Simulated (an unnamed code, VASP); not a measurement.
# Pd: VASP beside the unnamed code

```xyz
1
Lattice="0.0000 1.9465 1.9465 1.9465 0.0000 1.9465 1.9465 1.9465 0.0000" Properties=species:S:1:pos:R:3 pbc="T T T"
Pd    0.0000    0.0000    0.0000
```

Alike in both runs: task relaxation of cell and atoms; functional PBEsol; k mesh 18 × 18 × 18; occupations gaussian, width 0.1 eV; no spin polarisation.

|  | VASP | unnamed code |
| --- | --- | --- |
| version | VASP 6.6.1 | unnamed code |
| potentials or method | VASP PAW PBE potentials, release 64 (Pd) | scalar-relativistic, plane waves, PAW |
| plane-wave cutoff (eV) | 600 | 420 |
| valence electrons in the cell | 10 | 18 |

|  | VASP | unnamed code | unnamed code less VASP |
| --- | --- | --- | --- |
| gap on the k mesh at the Fermi level, each at its own relaxed structure (eV) | none | none | - |
| relaxed volume (Å³/atom) | 14.52 | 14.55 | +0.024 |
| relaxed cell length with the largest relative difference (Å) | 2.738 | 2.740 | +0.0015 |
| energy change over the relaxation (meV/atom) | -2 | -2 | +0.5 |

A gap of «none» marks a metal or a gap that the smearing closes. The two sets of potentials don't hold the same shells in valence.

Caveats: the PAW data sets were made with another functional, which shifts forces and pressure a little (VASP).

Time and hardware:

- unnamed code: 15 s of wall time on 4 threads of an AMD EPYC (Zen 3), started by `dft run input.yaml --threads 4 --pin off --max-ram 10240MiB --backend cpu --events-out ev --progress --plain --runs-dir out`.

Each time is that of a single run on a shared host, so it is rough. The unnamed code's time covers its whole relaxation, of 5 steps. The unnamed code was a development build. These times show the scale of the cost.
